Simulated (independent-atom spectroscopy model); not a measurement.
# X-ray fluorescence of GdB₆

Material: GdB₆, density 5.305 g/cm³ (from a cell in the Crystallography Open Database). Simulated primary fluorescence of a thick homogeneous sample (Sherman equation, xraylib cascade cross sections); no secondary enhancement or detector response. Only a fixed set of main lines is modelled (Kα, Kβ; from Sc Lℓ, Lη, Lα, Lβ1-4,6,15, Lγ1-3; from Gd Mα and Mβ, which are rough), and Siegbahn partners within 80 eV are merged at their weighted mean. Lines under 1 keV or 0.3 % are left out.

Conditions: 59.54 keV photons, incidence 45°, take-off 45° from the surface.

```csv
energy (keV),assignment,relative intensity,depth (μm)
6.054,"Gd Lα1,2",1.3,7.9
6.713,Gd Lβ1,0.92,10
7.102,"Gd Lβ2,15",0.32,12
42.309,Gd Kα2,54.9,100
42.996,Gd Kα1,100.0,110
48.551,Gd Kβ3,11.6,120
48.695,Gd Kβ1,22.4,120
49.962,Gd Kβ2,7.8,120
```

The depth is the 1/e sampling depth of each line in this geometry.

No peak is listed for B: its lines are not excited, lie outside the range or fall under the cut.
